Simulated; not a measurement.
# How much do the gradients of RbAlH8N4 depend on the method?

Cell: a computed structure from the Materials Project (it need not be an observed phase).

Space group P4/n:1 (No. 85); a = 7.9792, c = 5.1341 Å.

```csv
site,Wyckoff,site symmetry,x,y,z
Rb,2c,4..,0.0000,0.5000,0.6240
Al,2a,-4..,0.5000,0.5000,0.0000
H5,8g,1,0.2144,0.5267,0.1406
H6,8g,1,0.4597,0.3299,0.6045
N,8g,1,0.4721,0.6837,0.7731
```

One atom of each set is listed.

First run. Method: Kohn–Sham DFT, PBE, plane waves and PAW, scalar-relativistic, 420 eV cutoff, Γ-centred 4×4×6 k-points, Fermi–Dirac smearing 0.02 eV.

```csv
site,V_zz (10²¹ V/m²),η
Rb,2.23,0.00
Al,-1.01,0.00
H5,3.80,0.11
H6,3.50,0.12
N,-6.87,0.79
```

Second run. The same atoms and settings, except that spin–orbit coupling is included (fully relativistic PAW files).

Q: Given the first result, estimate the second.

A: 

| site | V_zz | η | change of V_zz |
| --- | --- | --- | --- |
| Rb | 2.23 | 0.00 | 0.00 |
| Al | -1.01 | 0.00 | 0.00 |
| H5 | 3.80 | 0.11 | 0.00 |
| H6 | 3.50 | 0.12 | 0.00 |
| N | -6.87 | 0.79 | 0.00 |

No V_zz moves by more than 0.01.

Of two timed runs behind this (inputs of 28 atoms), the shorter needed 28 s of wall time and the longer 3 min, on one thread of Intel Xeon 6975P-C (Granite Rapids). The hosts were shared with other jobs. The program was a development build.
